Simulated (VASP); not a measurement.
# Ga2AsP (R3m) in VASP: a series of runs, part 2 of 2

VASP 6.6.1.

**8. G0W0 quasiparticle levels, PBEsol**

This run uses another cell than the first one, of 21.46 Å³/atom, 1.031 times its volume.

The input, POSCAR:

```
Ga2AsP
1.0
    1.9651094380      1.1345564630      6.4172648725
   -1.9651094380      1.1345564630      6.4172648725
    0.0000000000     -2.2691129260      6.4172648725
As Ga P
1 2 1
Direct
    0.8750665300      0.8750665300      0.8750665300
    0.4975089600      0.4975089600      0.4975089600
    0.0024443000      0.0024443000      0.0024443000
    0.3749802200      0.3749802200      0.3749802200
```

The input, INCAR.step1:

```
PREC = Accurate
ENCUT = 500
EDIFF = 1E-8
ISMEAR = 0
SIGMA = 0.01
LREAL = F
LASPH = T
NELM = 100
ALGO = Normal
LWAVE = T
LCHARG = F
GGA = PS
KPAR = 4
```

The input, INCAR.step2:

```
PREC = Accurate
ENCUT = 500
EDIFF = 1E-8
ISMEAR = 0
SIGMA = 0.01
LREAL = F
LASPH = T
NELM = 1
ALGO = Exact
LWAVE = T
LCHARG = F
GGA = PS
NBANDS = 376
LOPTICS = T
ISTART = 1
KPAR = 4
```

The input, INCAR.step3:

```
PREC = Accurate
ENCUT = 500
EDIFF = 1E-8
ISMEAR = 0
SIGMA = 0.01
LREAL = F
LASPH = T
ALGO = EVGW0
LWAVE = F
LCHARG = F
GGA = PS
NELMGW = 1
NBANDS = 376
ENCUTGW = 150
NOMEGA = 50
PRECFOCK = Fast
ISTART = 1
NBANDSGW = 26
KPAR = 4
```

The input, KPOINTS:

```
Automatic mesh
0
Gamma
  4 4 4
```

Potentials or basis: VASP PAW PBE potentials, release 64 (As_GW, Ga_d_GW, P_GW).

On the command line:

```
> cat potpaw_PBE.64/As_GW/POTCAR potpaw_PBE.64/Ga_d_GW/POTCAR potpaw_PBE.64/P_GW/POTCAR > POTCAR
> cp INCAR.step1 INCAR
> mpirun -np 4 vasp_std > vasp.out
> cp INCAR.step2 INCAR
> mpirun -np 4 vasp_std > vasp.out
> cp INCAR.step3 INCAR
> mpirun -np 4 vasp_std > vasp.out
```

OUTCAR:

```text
PREC = Accurate
   ENCUT = 500
   EDIFF = 1E-8
   ISMEAR = 0
   LREAL = F
   LASPH = T
   GGA = PS
   NELMGW = 1
   ENCUTGW = 150
   PRECFOCK = Fast
   ISTART = 1

 ion  position               nearest neighbor table
   1  0.875  0.875  0.875-   2 2.42   2 2.42   2 2.42   3 2.45
   2  0.498  0.498  0.498-   4 2.36   1 2.42   1 2.42   1 2.42
   3  0.002  0.002  0.002-   4 2.39   4 2.39   4 2.39   1 2.45
   4  0.375  0.375  0.375-   2 2.36   3 2.39   3 2.39   3 2.39

  LATTYP: Found a trigonal (rhomboedric) cell.
 ALAT       =     6.8066263240
 COS(alpha) =     0.8332984413

  Lattice vectors:

 A1 = (   1.9651094380,   1.1345564630,   6.4172648725)
 A2 = (  -1.9651094380,   1.1345564630,   6.4172648725)
 A3 = (   0.0000000000,  -2.2691129260,   6.4172648725)

Analysis of symmetry for initial positions (statically):
=====================================================================
 Subroutine PRICEL returns:
 Original cell was already a primitive cell.

 Routine SETGRP: Setting up the symmetry group for a
 trigonal (rhombohedral) supercell.

 Subroutine GETGRP returns: Found  6 space group operations
 (whereof  6 operations were pure point group operations)
 out of a pool of 12 trial point group operations.

The static configuration has the point symmetry C_3v.

Analysis of symmetry for dynamics (positions and initial velocities):
=====================================================================
 Subroutine PRICEL returns:
 Original cell was already a primitive cell.

 Routine SETGRP: Setting up the symmetry group for a
 trigonal (rhombohedral) supercell.

 Subroutine GETGRP returns: Found  6 space group operations
 (whereof  6 operations were pure point group operations)
 out of a pool of 12 trial point group operations.

The dynamic configuration has the point symmetry C_3v.

 Subroutine INISYM returns: Found  6 space group operations
 (whereof  6 operations are pure point group operations),
[... 78 lines left out ...]
 SYSTEM =  unknown system
   PREC   = accura    normal or accurate (medium, high low for compatibility)
   ISTART =      1    job   : 0-new  1-cont  2-samecut
   ICHARG =      0    charge: 1-file 2-atom 10-const
   ISPIN  =      1    spin polarized calculation?
   LNONCOLLINEAR =      F non collinear calculations
   LSORBIT =      F    spin-orbit coupling
   LASPH  =      T    aspherical Exc in radial PAW
   ENCUT  =  500.0 eV  36.75 Ry    6.06 a.u.  12.41 12.41 12.41*2*pi/ulx,y,z
   NELM   =     60;   NELMIN=  2; NELMDL=  0     # of ELM steps
   EDIFF  = 0.1E-07   stopping-criterion for ELM
   LREAL  =      F    real-space projection
   EDIFFG = 0.1E-06   stopping-criterion for IOM
   NSW    =      0    number of steps for IOM
   IBRION =     -1    ionic relax: 0-MD 1-quasi-New 2-CG
   NFREE  =      0    steps in history (QN), initial steepest desc. (CG)
   ISIF   =      0    stress and relaxation
   ISYM   =      3    0-nonsym 1-usesym 2-fastsym
   POTIM  = 0.5000    time-step for ionic-motion
   TEBEG  =    0.0;   TEEND  =   0.0 temperature during run
   PSTRESS=    0.0 pullay stress
   NELECT =      36.0000    total number of electrons
   NUPDOWN=      -1.0000    fix difference up-down
   EMIN   =  10.00;   EMAX   =-10.00  energy-range for DOS
   EFERMI =   0.00;   METHOD = LEGACY
   ISMEAR =     0;   SIGMA  =   0.01  broadening in eV -4-tet -1-fermi 0-gaus
   EFERMI_NEDOS =   21; number of points for ismear=-14 and -15
   IALGO  =     38    algorithm
   IMIX   =      4    mixing-type and parameters
     AMIX     =   0.40;   BMIX     =  1.00
     AMIX_MAG =   1.60;   BMIX_MAG =  1.00
  volume/ion in A,a.u.               =      21.46       144.83
  Fermi-wavevector in a.u.,A,eV,Ry     =   1.225381  2.315633 20.429929  1.501557
  Thomas-Fermi vector in A             =   2.360421
   LORBIT       =      0    0 simple, 1 ext, 2 COOP (PROOUT), +10 PAW based schemes
   GGA     = PS    functional components
   LHFCALC =     T    Hartree Fock is set to
   PRECFOCK=fast      Normal, Fast or Accurate (Low or Medium for compatibility)
   ENCUT4O =  -1.0   cutoff for four orbital integrals eV
   NKREDX  =     1    reduce k-point grid by
   NKREDY  =     1    reduce k-point grid by
   NKREDZ  =     1    reduce k-point grid by
   AEXX    =    1.0000 exact exchange contribution
   HFSCREEN=    0.0000 screening length (either q_TF or 0.3 A-1)
   HFSCREENC=   0.0000 screening length for correlation (either q_TF or 0.3 A-1)
   ENCUTFOCK=  -1.0 apply spherical cutoff to Coloumb kernel
   IVDW    =     0    specifies the selected vdW correction
   LEPSILON=     F    determine dielectric tensor
   LRPA    =     F    only Hartree local field effects (RPA)
   LRPAFORCE           =     F    calculate RPA forces
   ENCUTGW             = 150.0    cutoff for response function in eV
   ENCUTGWSOFT         = 120.0    soft cutoff for Coulomb kernel in GW response function in eV
   ENCUTLF             =  -1.0    cutoff for local field effects
   NELMGW              =     1    number of iterations in solving QP/BSE equation
   NELMHF              =     1    number of iterations in the inner HF iteration
   NKREDLFX            =     1    NKREDLFY  =   1   NKREDLFZ  =   1
 non-spin polarized calculation
 Gauss-broadening in eV      SIGMA  =   0.01
  energy-cutoff  :      500.00
  volume of cell :       85.84
 maximum number of plane-waves:      2191
 NGX is ok and might be reduce to    50
  NGX = 28; NGY = 28; NGZ = 28
   NGX = 25   NGY = 25   NGZ = 25
 maximum number of plane-waves:       370

 QP shifts <psi_nk| G(iteration)W_0 |psi_nk>: iteration 1
 for sc-GW calculations column KS-energies equals QP-energies in previous step
 and V_xc(KS)=  KS-energies - (<T + V_ion + V_H > + <T+V_H+V_ion>^1  + <V_x>^1)

 k-point   1 :       0.0000    0.0000    0.0000
  band No.  KS-energies  QP-energies   sigma(KS)   V_xc(KS)     V^pw_x(r,r')   Z            occupation Imag(sigma)

      1     -10.8316     -13.0592     -24.7177     -21.4003     -34.6051       0.6715       2.0000       0.2102
      2     -10.7650     -13.0617     -25.0882     -21.6811     -35.0353       0.6741       2.0000       0.1908
      3     -10.7650     -13.0617     -25.0882     -21.6811     -35.0353       0.6741       2.0000       0.1908
      4     -10.6955     -13.0128     -25.1931     -21.7612     -35.1122       0.6752       2.0000       0.1515
      5     -10.6955     -13.0128     -25.1931     -21.7612     -35.1122       0.6752       2.0000       0.1515
      6     -10.6748     -12.9261     -24.8933     -21.5591     -34.8290       0.6752       2.0000       0.1979
[... 378 lines left out ...]
     25       9.7426       9.9506     -10.5922     -10.8722      -5.5502       0.7427       0.0000      -0.1694
     26      10.2914      10.5286     -10.4708     -10.7892      -5.3415       0.7449       0.0000      -0.1864
```

OUTCAR.step1:

```text
PREC = Accurate
   ENCUT = 500
   EDIFF = 1E-8
   ISMEAR = 0
   LREAL = F
[... 541 lines left out ...]
      0.00000      0.00000     16.84660         0.000000      0.000000      0.032428
      0.00000      0.00000      9.57794         0.000000     -0.000000     -0.025166
      0.00000      0.00000      0.04706         0.000000     -0.000000      0.003092
      0.00000      0.00000      7.21904         0.000000     -0.000000     -0.010355
 -----------------------------------------------------------------------------------
    total drift:                                0.000000     -0.000000     -0.000001

  FREE ENERGIE OF THE ION-ELECTRON SYSTEM (eV)
  ---------------------------------------------------
  free  energy   TOTEN  =       -18.7907158629 eV

  energy  without entropy=      -18.7907158629  energy(sigma->0) =      -18.79071586
```

OUTCAR.step2:

```text
PREC = Accurate
   ENCUT = 500
   EDIFF = 1E-8
   ISMEAR = 0
   LREAL = F
[... 981 lines left out ...]
     0.00000    27.13193    27.13193    21.88575     0.00000    -0.00000    -0.00000
     1.91836    37.20690    37.20690    24.52365     0.00000    -0.00000    -0.00000
     3.83672    14.32863    14.32863    18.63779     0.00000     0.00000    -0.00000
     5.75508    -7.81179    -7.81179    -6.70934    -0.00000    -0.00000     0.00000
     7.67344    -3.09913    -3.09913    -3.55637    -0.00000     0.00000     0.00000
     9.59180    -3.53159    -3.53159    -2.95376    -0.00000     0.00000    -0.00000
[... 92 lines left out ...]
   187.99924     0.98477     0.98477     0.98588    -0.00000    -0.00000     0.00000
   189.91760     0.98513     0.98513     0.98622    -0.00000    -0.00000     0.00000
```

It took 17 min on 4 MPI ranks of Intel Xeon 6975P-C (Granite Rapids), shared host; peak memory 1.6 GiB.

Results:

- Band gap on the k mesh, mean-field level: 0.92 eV, direct
- Quasiparticle gap: 1.79 eV
- Least direct quasiparticle gap: 1.79 eV

Caveat: the k mesh is coarse (spacing up to 0.47 Å⁻¹), so the values aren't converged; the cutoff is under 1.25 times the usual one of these potentials, so pressure, stress and relaxed cells hold a basis-set (Pulay) error; bands, screening cutoff and mesh are small and nothing is extrapolated, so the quasiparticle values aren't converged; the PAW data sets were made with another functional, which shifts forces and pressure a little. A k mesh can miss the band edges.

**9. The reference run**

An earlier run on the cell as given: functional PBE; potentials or basis VASP PAW PBE potentials, release 64 (As, Ga_d, P); cutoff 520 eV; k mesh 8 × 8 × 8; occupations fermi-dirac, width 0.05 eV; no spin polarisation.

- Pressure: 2.7 GPa
- Largest force: 0.054 eV/Å
- Band gap on the k mesh: 0.99 eV, direct
